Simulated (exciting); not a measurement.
# NbRu3 (P-6m2) in exciting: electric field gradients with BLYP

Aim: the electric field gradients of NbRu3 with BLYP.

Everything below comes from runs of exciting sodium. Logs are shortened: lines on timing, memory, paths and dates and some standing lists are left out, and cuts for length are marked.

### Step 1. The undisturbed crystal

Symmetry: P-6m2, No. 187, hexagonal system. Conventional cell: a = 2.775 Å, b = 2.775 Å, c = 9.013 Å, α = 90.00°, β = 90.00°, γ = 120.00°. Ru (site symmetry 3m) is surrounded by 9 Ru at 2.66 to 2.78 Å and 3 Nb at 2.88 Å. Ru (site symmetry -6m2) is surrounded by 12 Ru at 2.66 to 2.78 Å. Nb (site symmetry -6m2) has 6 Nb at 2.78 Å and 6 Ru at 2.88 Å as nearest neighbours.

The cell comes from a database or a generator and needn't be the stable form of this composition.

### Step 2. Electric field gradients, BLYP (cell strained at random at fixed volume)

The input, run_exciting.py:

```python
import subprocess
import xml.etree.ElementTree as ET
from ase.io import read
from ase.units import Bohr

atoms = read("NbRu3.xyz")
rmt = {'Ru': 2.3, 'Nb': 2.3}  # bohr
tasks = """
<groundstate do="fromscratch" ngridk="5 5 3" rgkmax="9" gmaxvr="14" lmaxapw="10" lmaxmat="10" lmaxvr="8" stype="Gaussian" swidth="0.00499791" nempty="30" ValenceRelativity="iora*" epsengy="1e-05" epspot="1e-05" maxscl="60" tforce="true" outputlevel="high">
  <libxc exchange="XC_GGA_X_B88" correlation="XC_GGA_C_LYP"/>
</groundstate>
<properties>
  <EFG/>
  <mossbauer/>
</properties>
"""

root = ET.Element("input")
ET.SubElement(root, "title").text = "NbRu3"
structure = ET.SubElement(root, "structure", speciespath="./", tshift="false")
crystal = ET.SubElement(structure, "crystal", scale="1.0")
for vector in atoms.cell / Bohr:
    ET.SubElement(crystal, "basevect").text = " ".join(f"{x:.12f}" for x in vector)
symbols = atoms.get_chemical_symbols()
for element in dict.fromkeys(symbols):
    species = ET.SubElement(structure, "species", speciesfile=element + ".xml", rmt=str(rmt[element]))
    for symbol, position in zip(symbols, atoms.get_scaled_positions(wrap=False)):
        if symbol == element:
            ET.SubElement(species, "atom", coord=" ".join(f"{x:.12f}" for x in position))
root.extend(ET.fromstring("<tasks>" + tasks + "</tasks>"))
ET.indent(root)
ET.ElementTree(root).write("input.xml")
subprocess.run(["exciting_smp"], check=True)
```

The input, NbRu3.xyz:

```xyz
4
Lattice="2.7537110000 -0.0026110000 -0.0136430000 -1.3791170000 2.3970700000 -0.0025190000 -0.0443130000 -0.0350300000 9.1119770000" Properties=species:S:1:pos:R:3 pbc="T T T"
Ru    -0.0119253872      1.5889409906      2.1359441208
Ru    -0.0354029464      1.5703816762      6.9635788792
Ru     0.0000000000      0.0000000000      0.0000000000
Nb    -0.0221565000     -0.0175150000      4.5559885000
```

Potentials or basis: all-electron LAPW+lo, shipped species files, valence relativity iora*.

The run is started by

```sh
OMP_NUM_THREADS=1 python run_exciting.py
```

The log of the run:

```text
================================================================================
EXCITING SODIUM started
[... 10 lines left out ...]

 Lattice vectors (cartesian) :
      5.2037596197     -0.0049340749     -0.0257815335
     -2.6061534255      4.5298058045     -0.0047602201
     -0.0837394338     -0.0661971062     17.2191409949

 Reciprocal lattice vectors (cartesian) :
      1.2081333036      0.6950897173      0.0085475418
      0.0013423949      1.3878540261      0.0053419814
      0.0018092609      0.0014244015      0.3649096727

 Unit cell volume                           :     405.6526557651
 Brillouin zone volume                      :       0.6114842586

 Species :    1 (Ru)
     parameters loaded from                 :    Ru.xml
     name                                   :    ruthenium
     nuclear charge                         :     -44.00000000
     electronic charge                      :      44.00000000
     atomic mass                            :  184239.33920000
     muffin-tin radius                      :       2.30000000
     # of radial points in muffin-tin       :     400

     atomic positions (lattice) :
       1 :   0.33333333  0.66666667  0.23509400
       2 :   0.33333333  0.66666667  0.76490600
       3 :   0.00000000  0.00000000  0.00000000

 Species :    2 (Nb)
     parameters loaded from                 :    Nb.xml
     name                                   :    niobium
     nuclear charge                         :     -41.00000000
     electronic charge                      :      41.00000000
     atomic mass                            :  169357.97030000
     muffin-tin radius                      :       2.30000000
     # of radial points in muffin-tin       :     400

     atomic positions (lattice) :
       1 :   0.00000000  0.00000000  0.50000000

 Total number of atoms per unit cell        :       4

 Spin treatment                             :    spin-unpolarised

 Number of Bravais lattice symmetries       :       2
 Number of crystal symmetries               :       1

 k-point grid                               :       5    5    3
 Total number of k-points                   :      75
 k-point set is reduced with crystal symmetries

 R^MT_min * |G+k|_max (rgkmax)              :       9.00000000
 Species with R^MT_min                      :       1 (Ru)
 Maximum |G+k| for APW functions            :       3.91304348
 Maximum |G| for potential and density      :      14.00000000
 Polynomial order for pseudochg. density    :       9

 G-vector grid sizes                        :      24    24    80
 Total number of G-vectors                  :   18835

 Maximum angular momentum used for
     APW functions                          :      10
     computing H and O matrix elements      :      10
     potential and density                  :       8
     inner part of muffin-tin               :       2

 Total nuclear charge                       :    -173.00000000
 Total electronic charge                    :     173.00000000
 Total core charge                          :     112.00000000
 Total valence charge                       :      61.00000000

 Effective Wigner radius, r_s               :       0.82415052

 Number of empty states                     :      30
 Total number of valence states             :      61

 Maximum Hamiltonian size                   :     478
 Maximum number of plane-waves              :     426
 Total number of local-orbitals             :      52

 Exchange-correlation type                  :     100
     libxc; exchange: Becke 88; correlation: Lee, Yang & Parr (see libxc for references)

 Smearing scheme                            :    Gaussian
 Smearing width                             :       0.00499791

 Using multisecant Broyden potential mixing
[... 6 lines left out ...]
* Groundstate module started                                                   *
********************************************************************************
 Output level for this task is set to high

++++++++++++++++++++++++++++++++++++++++++++++++++++++++++++++++++++++++++++++++
[... 5 lines left out ...]
+ SCF iteration number :    1                                                  +
++++++++++++++++++++++++++++++++++++++++++++++++++++++++++++++++++++++++++++++++
 Total energy                               :    -17378.93915279
 _______________________________________________________________
 Fermi energy                               :         0.52547175
 Kinetic energy                             :     18128.11801459
 Coulomb energy                             :    -34985.38631030
 Exchange energy                            :      -512.90338339
 Correlation energy                         :        -8.76747369
 Sum of eigenvalues                         :    -10341.12712013
 Effective potential energy                 :    -28469.24513473
 Coulomb potential energy                   :    -27791.00046638
 xc potential energy                        :      -678.24466834
 Hartree energy                             :      5363.73255255
 Electron-nuclear energy                    :    -38518.46557148
 Nuclear-nuclear energy                     :     -1830.65329137
 Madelung energy                            :    -21089.88607711
 Core-electron kinetic energy               :         0.00000000
[... 371 lines left out ...]
 RMS change in effective potential (target) :  0.127594E-01  ( 0.100000E-04)
 Absolute change in total energy   (target) :  0.996508      ( 0.100000E-04)
 Charge distance                   (target) :  0.724047E-03  ( 0.100000E-04)
 Abs. change in max-nonIBS-force   (target) :  0.113316E-01  ( 0.500000E-04)

++++++++++++++++++++++++++++++++++++++++++++++++++++++++++++++++++++++++++++++++
[... 8 further cycles ...]
+ SCF iteration number :   19                                                  +
++++++++++++++++++++++++++++++++++++++++++++++++++++++++++++++++++++++++++++++++
 Total energy                               :    -17418.04017007
 _______________________________________________________________
 Fermi energy                               :         0.49841744
 Kinetic energy                             :     18102.31772159
 Coulomb energy                             :    -34997.66438157
 Exchange energy                            :      -513.91586983
 Correlation energy                         :        -8.77764026
 Sum of eigenvalues                         :    -10351.56918420
 Effective potential energy                 :    -28453.88690579
 Coulomb potential energy                   :    -27774.31017257
 xc potential energy                        :      -679.57673322
 Hartree energy                             :      5392.70091763
 Electron-nuclear energy                    :    -38559.71200783
 Nuclear-nuclear energy                     :     -1830.65329137
 Madelung energy                            :    -21110.50929529
 Core-electron kinetic energy               :         0.00000000
[... 376 lines left out ...]
 RMS change in effective potential (target) :  0.437385E-07  ( 0.100000E-04)
 Absolute change in total energy   (target) :  0.591179E-06  ( 0.100000E-04)
 Charge distance                   (target) :  0.121585E-08  ( 0.100000E-04)
 Abs. change in max-nonIBS-force   (target) :  0.371861E-06  ( 0.500000E-04)

++++++++++++++++++++++++++++++++++++++++++++++++++++++++++++++++++++++++++++++++
| Convergency criteria checked for the last 2 iterations                       +
| Convergence targets achieved. Performing final SCF iteration                 +
++++++++++++++++++++++++++++++++++++++++++++++++++++++++++++++++++++++++++++++++
 Total energy                               :    -17418.03966478
 _______________________________________________________________
 Fermi energy                               :         0.49841750
 Kinetic energy                             :     18102.31809462
 Coulomb energy                             :    -34997.66425821
 Exchange energy                            :      -513.91586104
 Correlation energy                         :        -8.77764015
 Sum of eigenvalues                         :    -10351.56911021
 Effective potential energy                 :    -28453.88720483
 Coulomb potential energy                   :    -27774.31048327
 xc potential energy                        :      -679.57672156
 Hartree energy                             :      5392.70048356
 Electron-nuclear energy                    :    -38559.71145039
 Nuclear-nuclear energy                     :     -1830.65329137
 Madelung energy                            :    -21110.50901657
 Core-electron kinetic energy               :         0.00000000

 DOS at Fermi energy (states/Ha/cell)       :       181.41280907

 Electron charges :
     core                                   :       112.00000000
     core leakage                           :         0.00001066
     valence                                :        61.00000000
     interstitial                           :         8.33711523
     charge in muffin-tin spheres :
                  atom     1    Ru          :        42.03701515
                  atom     2    Ru          :        42.03709561
                  atom     3    Ru          :        42.04726351
                  atom     4    Nb          :        38.54151050
     total charge in muffin-tins            :       164.66288477
     total charge                           :       173.00000000

++++++++++++++++++++++++++++++++++++++++++++++++++++++++++++++++++++++++++++++++
+ Self-consistent loop stopped                                                 +
++++++++++++++++++++++++++++++++++++++++++++++++++++++++++++++++++++++++++++++++
 STATE.OUT is written

--------------------------------------------------------------------------------
- Writing atomic positions and forces                                          -
--------------------------------------------------------------------------------

 Atomic positions (lattice) :
 atom     1  Ru  :     0.33333333    0.66666667    0.23509400
 atom     2  Ru  :     0.33333333    0.66666667    0.76490600
 atom     3  Ru  :     0.00000000    0.00000000    0.00000000
 atom     4  Nb  :     0.00000000    0.00000000    0.50000000

 Total atomic forces including IBS (cartesian) :
 atom     1  Ru  :     0.00089104    0.00047431    0.00243540
 atom     2  Ru  :    -0.00131567   -0.00122044   -0.00252091
 atom     3  Ru  :     0.00029457    0.00051966    0.00004639
 atom     4  Nb  :     0.00013005    0.00022646    0.00003911

 Atomic force components including IBS (cartesian) :
 atom     1  Ru  :     0.00414184   -0.00019744   -0.21083177   HF force
                 :    -0.00284473    0.00068313    0.20330438   core correction
                 :    -0.00040608   -0.00001137    0.00996280   IBS correction
 atom     2  Ru  :    -0.01045417   -0.01146268    0.21031804   HF force
                 :     0.00823818    0.00924247   -0.20293243   core correction
                 :     0.00090033    0.00099978   -0.00990651   IBS correction
 atom     3  Ru  :     0.00414926    0.00805936    0.00000632   HF force
                 :    -0.00352843   -0.00687297    0.00008067   core correction
                 :    -0.00032626   -0.00066673   -0.00004059   IBS correction
 atom     4  Nb  :     0.00216307    0.00360076    0.00050742   HF force
                 :    -0.00186502   -0.00305263   -0.00045261   core correction
                 :    -0.00016799   -0.00032167   -0.00001570   IBS correction

********************************************************************************
* Groundstate module stopped                                                   *
********************************************************************************

================================================================================
| EXCITING SODIUM stopped                                                      =
================================================================================
```

It took 7.6 min on 1 thread of Intel Xeon 6975P-C (Granite Rapids), shared host; peak memory 0.21 GiB.

Results:

```yaml
Free_energy: -473969.0666 eV
Largest_force: 0.159 eV/Å
Band_gap_on_the_k_mesh: none (metal or under the smearing width)
All_electrons_inside_the_program's_atomic_spheres: Ru 42.04, 42.05; Nb 38.54 (radii Ru 2.3, Nb 2.3 bohr)
Density_of_states_at_the_Fermi_level: 6.67 states/eV per cell
```

Forces on the atoms (eV/Å):
```
Ru   0.046  0.024  0.125
Ru  -0.068 -0.063 -0.130
Ru   0.015  0.027  0.002
Nb   0.007  0.012  0.002
```

Electric field gradients, principal values (1e21 V/m²):
```csv
atom,Vxx,Vyy,Vzz,η
1 Ru,0.422,0.711,-1.133,0.25
2 Ru,0.368,0.771,-1.139,0.35
3 Ru,1.201,1.230,-2.431,0.01
4 Nb,2.117,2.401,-4.518,0.06
```

Caveat: the k mesh is coarse (spacing up to 0.53 Å⁻¹), so the values aren't converged; the field gradient of a metal still moves by tens of percent with the k mesh; the log's total energy holds no entropy term; the free energy is that total less TS from the occupations; EFG.OUT prints the tensor in atomic units and with the sign opposite to the usual one.
